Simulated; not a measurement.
# Al2O3: tests of the settings

An exercise on one series of results from a longer session: the logs are not shown, and one member is left open.

Program: an electronic-structure code. Level of theory: DFT PBE, scalar-relativistic, plane waves, PAW for the base; runs at other levels say so in their headings and inputs. These are calculated values, not measurements.

### The system as given

It takes space group R-3 (No. 148, trigonal). The conventional cell has a = 4.798 Å, b = 4.798 Å, c = 13.388 Å, α = 90.00°, β = 90.00°, γ = 120.00°. Around Al (site symmetry -3) lie 6 O at 1.91 Å. Al (site symmetry -3) has 6 O at 1.92 Å as nearest neighbours. Al (site symmetry 3) has 6 O at 1.83 to 2.00 Å as nearest neighbours. O (site symmetry 1) has 4 Al at 1.83 to 2.00 Å as nearest neighbours.

As a file:

```cif
data_structure
_symmetry_space_group_name_H-M 'R-3:H'
_symmetry_Int_Tables_number 148
_cell_length_a 4.7976
_cell_length_b 4.7976
_cell_length_c 13.3881
_cell_angle_alpha 90.000
_cell_angle_beta 90.000
_cell_angle_gamma 120.000
_cell_volume 266.87
loop_
_atom_site_label
_atom_site_type_symbol
_atom_site_symmetry_multiplicity
_atom_site_Wyckoff_symbol
_atom_site_fract_x
_atom_site_fract_y
_atom_site_fract_z
_atom_site_occupancy
Al1 Al 3 a 0.00000 0.00000 0.00000 1
Al2 Al 3 b 0.33333 0.66667 0.16667 1
Al3 Al 6 c 0.00000 0.00000 0.30680 1
O1 O 18 f 0.63348 0.97890 0.25854 1
```

Source of the structure: the Materials Project (structure only). It is taken as it stands there.

The first run:

File input.yaml:

```yaml
crystal:
  lattice:
    - [2.3988000139, 1.3849478338, 4.4627087]
    - [-2.3988000139, 1.3849478338, 4.4627087]
    - [0.0, -2.7698956675, 4.4627087]
  atoms:
    - { symbol: Al, position: [0.0, 0.0, 0.0] }
    - { symbol: Al, position: [0.5, 0.5, 0.5] }
    - { symbol: Al, position: [0.69319815, 0.69319815, 0.69319815] }
    - { symbol: Al, position: [0.30680185, 0.30680185, 0.30680185] }
    - { symbol: O, position: [0.39603771, 0.10797252, 0.72036147] }
    - { symbol: O, position: [0.89202748, 0.27963853, 0.60396229] }
    - { symbol: O, position: [0.27963853, 0.60396229, 0.89202748] }
    - { symbol: O, position: [0.72036147, 0.39603771, 0.10797252] }
    - { symbol: O, position: [0.10797252, 0.72036147, 0.39603771] }
    - { symbol: O, position: [0.60396229, 0.89202748, 0.27963853] }
basis:
  ecutwfc: 420
kpoints:
  mp_grid: { grid: [6, 6, 6] }
hamiltonian:
  xc: pbe
scf:
  occupations: { method: gaussian, width: 0.1 }
output:
  forces: true
  stress: true
  eigenvalues: true
```

On the command line:

```sh
dft run input.yaml --threads 2 --pin off --max-ram 5120MiB --backend cpu --events-out ev --progress --plain --runs-dir out
```

Among the steps run: A first look at the start; The base run; Relaxing with functional LDA; Relaxing with functional PBEsol; Relaxing with functional PBE; Relaxing with functional r2SCAN.

One table of the session follows, with a row left open; its other results are not shown here.

```
functional  a (Å)   c (Å)  volume (Å³/atom)  gap on the mesh (eV)
       LDA      ?       ?                 ?                     ?
    PBEsol  4.814  13.446              9.00                  5.82
       PBE  4.849  13.570              9.21                  5.66
    r2SCAN  4.802  13.405              8.92                  6.90
```

Estimate the missing values for LDA.

As computed: a (Å): 4.771; c (Å): 13.292; volume (Å³/atom): 8.74; gap on the mesh (eV): 6.18. In the column «a (Å)» it is the lowest.

CPU times come from a shared host, so they are rough.

Wall time of the runs with 10 atoms in the input, where recorded: PBE single point (2 runs), 5.7 to 6.9 s each; LDA cell relaxation, 33 s; PBEsol cell relaxation, 39 s; PBE cell relaxation, 42 s; r2SCAN cell relaxation, 56 s. They ran on 2 threads of Intel Xeon at 2.7 GHz. Each time covers all that its run computed. The machines were shared, and the program was a development build.
